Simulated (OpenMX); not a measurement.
# InSe (P1) in OpenMX: convergence with ElectronicTemperature

Aim: find how far ElectronicTemperature must go before the results for InSe settle, at LDA. This setting moves, with any that are tied to it; all else stays.

All numbers are computed with OpenMX 3.8.5; they aren't measurements. Logs are shortened: lines on timing, memory, paths and dates and some standing lists are left out, and cuts for length are marked.

## 1. The cell of the first run

The typed cell holds 4 atoms: a = 8.750 Å, b = 8.750 Å, c = 8.750 Å, α = 26.43°, β = 26.43°, γ = 26.43°.

The cell isn't the ideal one: atoms moved at random, drawn with an rms of 0.05 Å.

## 2. With ElectronicTemperature 3000 K

Input file InSe.dat:

```
System.CurrrentDirectory             ./
System.Name                          InSe
DATA.PATH                            ./DFT_DATA13
level.of.stdout                      1
level.of.fileout                     0
Species.Number                       2
<Definition.of.Atomic.Species
  In  In7.0-s3p2d1           In_CA13
  Se  Se7.0-s3p2d1           Se_CA13
Definition.of.Atomic.Species>

Atoms.Number                         4
Atoms.SpeciesAndCoordinates.Unit     Ang
<Atoms.SpeciesAndCoordinates
    1  In   -0.0181080000   -0.0027943753   22.5223510000   6.500  6.500
    2  In    0.0585440000   -0.0248122052   -0.0037389200   6.500  6.500
    3  Se   -0.0148460000    0.0428082131    4.3075059200   3.000  3.000
    4  Se    0.0073380000   -0.0173724696    9.7400469600   3.000  3.000
Atoms.SpeciesAndCoordinates>

Atoms.UnitVectors.Unit               Ang
<Atoms.UnitVectors
     2.0000000000    1.1547005384    8.4400000000
    -2.0000000000    1.1547005384    8.4400000000
     0.0000000000   -2.3094010768    8.4400000000
Atoms.UnitVectors>

scf.XcType                           LDA
scf.SpinPolarization                 off
scf.ElectronicTemperature            3000.0
scf.energycutoff                     500.0
scf.maxIter                          100
scf.EigenvalueSolver                 band
scf.Kgrid                            7 7 7
scf.Mixing.Type                      rmm-diisk
scf.Init.Mixing.Weight               0.05
scf.Min.Mixing.Weight                0.001
scf.Max.Mixing.Weight                0.3
scf.Mixing.History                   25
scf.Mixing.StartPulay                8
scf.criterion                        1.0e-8
scf.stress.tensor                    on
MD.Type                              nomd
```

Potentials or basis: OpenMX 2013 LDA set, In7.0-s3p2d1, Se7.0-s3p2d1, grid cutoff 500 Ry.

Started as:

```bash
$ openmx InSe.dat -nt 1 > InSe.std
```

Run time: 56 s. Hardware: 1 thread of Arm Neoverse V2, shared host; peak memory 0.6 GiB.

Results:

* Free energy: -3677.5848 eV
* Pressure: -0.7 GPa
* Largest force: 0.379 eV/Å
* Band gap on the k mesh: 0.70 eV, indirect (least direct gap 0.75 eV)
* Mulliken charges: In +0.37, +0.38; Se -0.37, -0.38 e

## 3. With ElectronicTemperature 2000 K

InSe.dat: that of step 2 with these lines changed.

```diff
@@ -29,3 +29,3 @@
 scf.SpinPolarization                 off
-scf.ElectronicTemperature            3000.0
+scf.ElectronicTemperature            2000.0
 scf.energycutoff                     500.0
```

Potentials or basis: OpenMX 2013 LDA set, In7.0-s3p2d1, Se7.0-s3p2d1, grid cutoff 500 Ry.

Started as:

```bash
$ openmx InSe.dat -nt 1 > InSe.std
```

Run time: 56 s. Hardware: 1 thread of Arm Neoverse V2, shared host; peak memory 0.6 GiB.

Results:

```yaml
Free_energy: -3677.5767 eV
Pressure: -0.8 GPa
Largest_force: 0.387 eV/Å
Band_gap_on_the_k_mesh: 0.70 eV, indirect (least direct gap 0.75 eV)
Mulliken_charges: In +0.37, +0.38; Se -0.37, -0.38 e
```

## 4. With ElectronicTemperature 1200 K

InSe.dat: that of step 3 with these lines changed.

```diff
@@ -29,3 +29,3 @@
 scf.SpinPolarization                 off
-scf.ElectronicTemperature            2000.0
+scf.ElectronicTemperature            1200.0
 scf.energycutoff                     500.0
```

Started as:

```bash
$ openmx InSe.dat -nt 1 > InSe.std
```

Wall time 55 s (1 thread of Arm Neoverse V2, shared host); peak memory 0.6 GiB.

What came out:

- Free energy: -3677.5752 eV
- Pressure: -0.8 GPa
- Largest force: 0.390 eV/Å
- Band gap on the k mesh: 0.70 eV, indirect (least direct gap 0.75 eV)
- Mulliken charges: In +0.37, +0.38; Se -0.37, -0.38 e

## 5. With ElectronicTemperature 800 K

InSe.dat: that of step 4 with these lines changed.

```diff
@@ -29,3 +29,3 @@
 scf.SpinPolarization                 off
-scf.ElectronicTemperature            1200.0
+scf.ElectronicTemperature            800.0
 scf.energycutoff                     500.0
```

Started as:

```bash
$ openmx InSe.dat -nt 1 > InSe.std
```

Wall time 55 s (1 thread of Arm Neoverse V2, shared host); peak memory 0.6 GiB.

What came out:

* Free energy: -3677.5750 eV
* Pressure: -0.8 GPa
* Largest force: 0.391 eV/Å
* Band gap on the k mesh: 0.70 eV, indirect (least direct gap 0.75 eV)
* Mulliken charges: In +0.37, +0.38; Se -0.37, -0.38 e

## 6. With ElectronicTemperature 500 K

InSe.dat: that of step 5 with these lines changed.

```diff
@@ -29,3 +29,3 @@
 scf.SpinPolarization                 off
-scf.ElectronicTemperature            800.0
+scf.ElectronicTemperature            500.0
 scf.energycutoff                     500.0
```

Potentials or basis: OpenMX 2013 LDA set, In7.0-s3p2d1, Se7.0-s3p2d1, grid cutoff 500 Ry.

Started as:

```bash
$ openmx InSe.dat -nt 1 > InSe.std
```

Run time: 55 s. Hardware: 1 thread of Arm Neoverse V2, shared host; peak memory 0.6 GiB.

What came out:

* Free energy: -3677.5750 eV
* Pressure: -0.8 GPa
* Largest force: 0.391 eV/Å
* Band gap on the k mesh: 0.70 eV, indirect (least direct gap 0.75 eV)
* Mulliken charges: In +0.37, +0.38; Se -0.37, -0.38 e

## 7. With ElectronicTemperature 300 K

InSe.dat: that of step 6 with these lines changed.

```diff
@@ -29,3 +29,3 @@
 scf.SpinPolarization                 off
-scf.ElectronicTemperature            500.0
+scf.ElectronicTemperature            300.0
 scf.energycutoff                     500.0
```

Started as:

```bash
$ openmx InSe.dat -nt 1 > InSe.std
```

Run time: 55 s. Hardware: 1 thread of Arm Neoverse V2, shared host; peak memory 0.6 GiB.

What came out:

| Property | Result |
| --- | --- |
| Free energy | -3677.5750 eV |
| Pressure | -0.8 GPa |
| Largest force | 0.391 eV/Å |
| Band gap on the k mesh | 0.70 eV, indirect (least direct gap 0.75 eV) |
| Mulliken charges | In +0.37, +0.38; Se -0.37, -0.38 e |

## 8. With ElectronicTemperature 150 K

InSe.dat: that of step 7 with these lines changed.

```diff
@@ -29,3 +29,3 @@
 scf.SpinPolarization                 off
-scf.ElectronicTemperature            300.0
+scf.ElectronicTemperature            150.0
 scf.energycutoff                     500.0
```

Started as:

```bash
$ openmx InSe.dat -nt 1 > InSe.std
```

Wall time 55 s (1 thread of Arm Neoverse V2, shared host); peak memory 0.6 GiB.

Results:

```yaml
Free_energy: -3677.5750 eV
Pressure: -0.8 GPa
Largest_force: 0.391 eV/Å
Band_gap_on_the_k_mesh: 0.70 eV, indirect (least direct gap 0.75 eV)
Mulliken_charges: In +0.37, +0.38; Se -0.37, -0.38 e
```

## 9. With ElectronicTemperature 75 K

InSe.dat: that of step 8 with these lines changed.

```diff
@@ -29,3 +29,3 @@
 scf.SpinPolarization                 off
-scf.ElectronicTemperature            150.0
+scf.ElectronicTemperature            75.0
 scf.energycutoff                     500.0
```

Potentials or basis: OpenMX 2013 LDA set, In7.0-s3p2d1, Se7.0-s3p2d1, grid cutoff 500 Ry.

Started as:

```bash
$ openmx InSe.dat -nt 1 > InSe.std
```

InSe.out:

```text
Required cutoff energy (Ryd) for 3D-grids = 500.0000
      Used cutoff energy (Ryd) for 3D-grids = 475.1161, 475.1161, 475.1161
  Num. of grids of a-, b-, and c-axes = 45, 45, 45

  Num.Grid1.    45
  Num.Grid2.    45
  Num.Grid3.    45

  Cell_Volume =    789.204527977463 (Bohr^3)
  GridVol     =      0.008660680691 (Bohr^3)
  Cell vectors (bohr) of the grid cell (gtv)
    gtv_a =  0.083987821715,  0.048490391476,  0.354428607636
    gtv_b = -0.083987821715,  0.048490391476,  0.354428607636
    gtv_c =  0.000000000000, -0.096980782953,  0.354428607636
    |gtv_a| =  0.367457358305
    |gtv_b| =  0.367457358305
    |gtv_c| =  0.367457358305

***********************************************************

***********************************************************
                  SCF history at MD= 1
***********************************************************

   SCF=   1  NormRD=  1.000000000000  Uele= -20.100275017299
   SCF=   2  NormRD=  0.624281051539  Uele= -20.193707163659
   SCF=   3  NormRD=  0.517861191051  Uele= -20.290400258923
   SCF=   4  NormRD=  0.272816459041  Uele= -20.546826994948
   SCF=   5  NormRD=  0.171189732564  Uele= -20.664846409834
   SCF=   6  NormRD=  0.114416283886  Uele= -20.721218734172
   SCF=   7  NormRD=  0.077958691708  Uele= -20.755964499268
   SCF=   8  NormRD=  0.053709667983  Uele= -20.777692003916
   SCF=   9  NormRD=  0.003268336696  Uele= -20.816512477134
   SCF=  10  NormRD=  0.005220518861  Uele= -20.809732558604
   SCF=  11  NormRD=  0.000643211755  Uele= -20.813229430950
   SCF=  12  NormRD=  0.000166053231  Uele= -20.812775666232
   SCF=  13  NormRD=  0.000078409444  Uele= -20.812828686755
   SCF=  14  NormRD=  0.000016381537  Uele= -20.812831397917
   SCF=  15  NormRD=  0.000004451809  Uele= -20.812819033409
   SCF=  16  NormRD=  0.000000270605  Uele= -20.812818479318
   SCF=  17  NormRD=  0.000000039416  Uele= -20.812818781425
   SCF=  18  NormRD=  0.000000005869  Uele= -20.812818798980
   SCF=  19  NormRD=  0.000000001122  Uele= -20.812818799358

***********************************************************
        Total energy (Hartree) at MD = 1
***********************************************************

  Uele.        -20.812818799358

  Ukin.         96.210967437957
  UH0.       -1146.731651174966
  UH1.           0.017256938347
  Una.         -80.081542403209
  Unl.         -10.527188721177
  Uxc0.        -11.495374634161
  Uxc1.        -11.495374634161
  Ucore.      1028.954517932212
  Uhub.          0.000000000000
  Ucs.           0.000000000000
  Uzs.           0.000000000000
  Uzo.           0.000000000000
  Uef.           0.000000000000
  UvdW           0.000000000000
  Utot.       -135.148389259159

  Note:
[... 19 lines left out ...]
  (see also PRB 72, 045121(2005) for the energy contributions)

  Chemical potential (Hartree)      -0.166015625000

***********************************************************
           Eigenvalues (Hartree) of SCF KS-eq.
***********************************************************

   Chemical Potential (Hatree) =  -0.16601562500000
   Number of States            =  38.00000000000000
   Eigenvalues
              Up-spin           Down-spin

   kloop=0
   k1=  -0.42857 k2=  -0.42857 k3=  -0.42857

    1   -0.71876667020718  -0.71876667020718
    2   -0.71169500557762  -0.71169500557762
    3   -0.71071104323058  -0.71071104323058
    4   -0.70754716736201  -0.70754716736201
    5   -0.70713498682769  -0.70713498682769
    6   -0.70601885926430  -0.70601885926430
[... 47 lines left out ...]
   24    0.01070553418108   0.01070553418108
   25    0.04638088931619   0.04638088931619
   [... 31 higher levels ...]

   [... 169 further k-points ...]

   kloop=171
   k1=   0.00000 k2=  -0.00000 k3=   0.00000

    1   -0.71875882128877  -0.71875882128877
    2   -0.71169295336237  -0.71169295336237
    3   -0.71069866889339  -0.71069866889339
    4   -0.70754397118999  -0.70754397118999
    5   -0.70711997611538  -0.70711997611538
    6   -0.70602383683697  -0.70602383683697
[... 17 lines left out ...]
   24    0.01720153831287   0.01720153831287
   25    0.02439742352783   0.02439742352783
   [... 31 higher levels ...]

***********************************************************
                   Mulliken populations
***********************************************************

  Total spin moment (muB)   0.000000000

                    Up spin      Down spin     Sum           Diff
      1   In      6.313993073  6.313993073  12.627986147   0.000000000
      2   In      6.310145626  6.310145626  12.620291251   0.000000000
      3   Se      3.184780592  3.184780592   6.369561184   0.000000000
      4   Se      3.191080709  3.191080709   6.382161418   0.000000000

 Sum of MulP: up   =    19.00000 down          =    19.00000
              total=    38.00000 ideal(neutral)=    38.00000

  Decomposed Mulliken populations

    1   In          Up spin      Down spin     Sum           Diff
            multiple
  s           0    0.686590725  0.686590725   1.373181450   0.000000000
   sum over m      0.686590725  0.686590725   1.373181450   0.000000000
  s           1   -0.001230470 -0.001230470  -0.002460941   0.000000000
   sum over m     -0.001230470 -0.001230470  -0.002460941   0.000000000
  s           2   -0.001136789 -0.001136789  -0.002273578   0.000000000
   sum over m     -0.001136789 -0.001136789  -0.002273578   0.000000000
   sum over m+mul  0.684223466  0.684223466   1.368446932   0.000000000
  px          0    0.205331607  0.205331607   0.410663214   0.000000000
  py          0    0.204902516  0.204902516   0.409805032   0.000000000
  pz          0    0.260541203  0.260541203   0.521082406   0.000000000
   sum over m      0.670775326  0.670775326   1.341550653   0.000000000
  px          1   -0.008823629 -0.008823629  -0.017647258   0.000000000
  py          1   -0.009471698 -0.009471698  -0.018943397   0.000000000
  pz          1   -0.011321185 -0.011321185  -0.022642369   0.000000000
   sum over m     -0.029616512 -0.029616512  -0.059233024   0.000000000
   sum over m+mul  0.641158814  0.641158814   1.282317628   0.000000000
  d3z^2-r^2   0    0.997559926  0.997559926   1.995119852   0.000000000
  dx^2-y^2    0    0.997874973  0.997874973   1.995749946   0.000000000
  dxy         0    0.997891994  0.997891994   1.995783989   0.000000000
[... 66 lines left out ...]
  px          0    0.700179940  0.700179940   1.400359880   0.000000000
  py          0    0.701682068  0.701682068   1.403364135   0.000000000
  pz          0    0.750785009  0.750785009   1.501570018   0.000000000
   sum over m      2.152647016  2.152647016   4.305294033   0.000000000
  px          1   -0.000863948 -0.000863948  -0.001727896   0.000000000
  py          1   -0.000774296 -0.000774296  -0.001548591   0.000000000
  pz          1   -0.000412840 -0.000412840  -0.000825680   0.000000000
   sum over m     -0.002051084 -0.002051084  -0.004102167   0.000000000
   sum over m+mul  2.150595933  2.150595933   4.301191866   0.000000000
  d3z^2-r^2   0    0.009416537  0.009416537   0.018833074   0.000000000
  dx^2-y^2    0    0.010817949  0.010817949   0.021635897   0.000000000
  dxy         0    0.010912812  0.010912812   0.021825625   0.000000000
  dxz         0    0.015661168  0.015661168   0.031322336   0.000000000
  dyz         0    0.015897214  0.015897214   0.031794428   0.000000000
   sum over m      0.062705680  0.062705680   0.125411361   0.000000000
   sum over m+mul  0.062705680  0.062705680   0.125411361   0.000000000

***********************************************************
       xyz-coordinates (Ang) and forces (Hartree/Bohr)
***********************************************************

<coordinates.forces
  4
    1    In    -0.01811  -0.00279  22.52235   0.000163783328  0.004486956251 -0.000491263018
    2    In     0.05854  -0.02481  -0.00374  -0.005596909073  0.001215923923 -0.004996803762
    3    Se    -0.01485   0.04281   4.30751   0.000042499436 -0.004761236252  0.000324508859
    4    Se     0.00734  -0.01737   9.74005   0.005450409667 -0.000838850295  0.004294283239
coordinates.forces>

***********************************************************
       Fractional coordinates of the final structure
***********************************************************

     1     In     0.88457800000042   0.89363200000042   0.89031499999915
     2     In     0.01090699999555   0.98163499999555   0.00701500000891
     3     Se     0.17259000000576   0.18001300000576   0.15776499998848
     4     Se     0.38400500000003   0.38033600000003   0.38969299999993
```

InSe.std:

```text
*******************************************************
 Welcome to OpenMX   Ver. 3.8.5
 Copyright (C), 2002-2014, T. Ozaki
 OpenMX comes with ABSOLUTELY NO WARRANTY.
 This is free software, and you are welcome to
 redistribute it under the constitution of the GNU-GPL.
*******************************************************
[... 230 lines left out ...]
  Uzs   =       0.000000000000
  Uzo   =       0.000000000000
  Uef   =       0.000000000000
  UvdW  =       0.000000000000
  Utot  =    -135.148389259159

*******************************************************
             MD or geometry opt. at MD = 1
*******************************************************

outputting data on grids to files...

The calculation was normally finished.
```

Run time: 55 s. Hardware: 1 thread of Arm Neoverse V2, shared host; peak memory 0.6 GiB.

Results:

```yaml
Free_energy: -3677.5750 eV
Pressure: -0.8 GPa
Largest_force: 0.391 eV/Å
Band_gap_on_the_k_mesh: 0.70 eV, indirect (least direct gap 0.75 eV)
Mulliken_charges: In +0.37, +0.38; Se -0.37, -0.38 e
```

## 10. The series at a glance

| ElectronicTemperature | energy less the tightest run, at zero smearing (meV/atom) | pressure (GPa) | largest force (eV/Å) | SCF cycles | CPU time (s) | peak memory (GiB) |
| --- | --- | --- | --- | --- | --- | --- |
| 3000 K | 3.10 | -0.70 | 0.379 | 19 | 56 | 0.6 |
| 2000 K | 0.45 | -0.75 | 0.387 | 19 | 56 | 0.6 |
| 1200 K | 0.06 | -0.76 | 0.390 | 19 | 55 | 0.6 |
| 800 K | 0.01 | -0.77 | 0.391 | 19 | 55 | 0.6 |
| 500 K | 0.00 | -0.77 | 0.391 | 19 | 55 | 0.6 |
| 300 K | 0.00 | -0.77 | 0.391 | 19 | 55 | 0.6 |
| 150 K | 0.00 | -0.77 | 0.391 | 19 | 55 | 0.6 |
| 75 K | 0.00 | -0.77 | 0.391 | 19 | 55 | 0.6 |

Against the tightest run, the energy stays within 1 meV/atom from 2000 K on; the pressure stays within 0.1 GPa from 3000 K on; the largest force stays within 0.005 eV/Å from 2000 K on. The tightest run that finished is the yardstick and may itself not be fully converged.

Caveats: spin-orbit coupling is left out, which moves the levels of the heavy elements; an odd mesh through Γ misses points on the zone boundary, where band edges often lie; the basis of atomic orbitals isn't converged, which shifts pressures, moduli and gaps.
